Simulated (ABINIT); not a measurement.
A run of ABINIT 10.8.3 (patched build):

The input run.abi:

```
# Pseudopotentials
pp_dirpath "./"
pseudos "La.upf, S.upf"

# Structure
acell 4.1394030971 4.1394030971 4.1394030971 Angstrom
rprim
     0.0000000000     0.7071067812     0.7071067812
     0.7071067812     0.0000000000     0.7071067812
     0.7071067812     0.7071067812     0.0000000000
ntypat 2
znucl 57 16
natom 2
typat 1 2
xcart
     0.0000000000     0.0000000000     0.0000000000
     2.9270000000     2.9270000000     2.9270000000 Angstrom

# Plane-wave basis
ecut 50.0

# k points
kptopt 1
ngkpt 6 6 6
nshiftk 1
shiftk 0.0 0.0 0.0

# Exchange and correlation
ixc -116133

# Bands and occupations
nband 16
occopt 3
tsmear 0.05 eV

# SCF cycle
nstep 100
tolvrs 1.0e-10

# Output
iomode 3
prtwf 0
prtden 0
prteig 0
prtebands 0
enunit 2
prtvol 2
```

Potentials or basis: PseudoDojo NC SR PBEsol v0.4.1 standard.

The run is started by

```console
$ mpirun --bind-to none -np 4 abinit run.abi > log 2>&1
```

Hardware: 4 MPI ranks on Arm Neoverse V2, with other jobs on the host.

Task: How long does it take, and how much memory?

Result: Run time: 35 s on 4 MPI ranks on Arm Neoverse V2 (shared host), peak memory 0.4 GiB a rank. Counts: scf iterations 30, mpi ranks 4, k points 16, bands 16, plane waves 5753.
